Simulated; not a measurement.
ThSb: one input, then a changed one

The cell is COD entry 9008745, as deposited and not checked against the literature; nothing was relaxed. The listed cell was then made from it by scaling, straining or moving an atom.

First run: DFT, PBE, PAW with the program's default frozen-core files, scalar-relativistic.

Command: `dft run input.yaml --threads 1 --pin off --max-ram 2048MiB --backend cpu --events-out ev --progress --plain --runs-dir out` The run took 6.4 s on 1 thread of Intel(R) Xeon(R) 6975P-C (Granite Rapids), with other jobs on the host, peak memory 0.56 GiB.

```yaml
crystal:
  lattice:
    - [0.0, 3.1126551898, 3.25377]
    - [3.1126551898, 0.0, 3.25377]
    - [3.1126551898, 3.1126551898, 0.0]
  atoms:
    - { symbol: Th, position: [0.0, 0.0, 0.0] }
    - { symbol: Sb, position: [0.5, 0.5, 0.5] }
kpoints:
  mp_grid: { grid: [10, 10, 10] }
scf:
  occupations: { method: fermi_dirac, width: 0.05 }
hamiltonian:
  xc: pbe
  pseudopotentials: { kind: paw }
output:
  forces: true
  stress: true
  eigenvalues: true
  efg: { contact_densities: true }
  write_density: true
  write_potential: true
  elf: true
  volumetric_format: npy
```

Result: converged; pressure 2.53 GPa; 6 SCF iterations.

No spin–orbit coupling, which matters for the heavy atoms here.

The input is then changed:

```diff
@@ -8,5 +8,5 @@
     - { symbol: Sb, position: [0.5, 0.5, 0.5] }
 kpoints:
-  mp_grid: { grid: [10, 10, 10] }
+  mp_grid: { grid: [5, 5, 5] }
 scf:
   occupations: { method: fermi_dirac, width: 0.05 }
@@ -14,4 +14,5 @@
   xc: pbe
   pseudopotentials: { kind: paw }
+  hubbard: { sites: [{ species: Th, l: f, u_eff: 8.0 }], double_counting: amf }
 output:
   forces: true
```

Question: Predict the outcome of the changed run.

Answer: It converged; pressure 2.37 GPa; 8 SCF iterations.
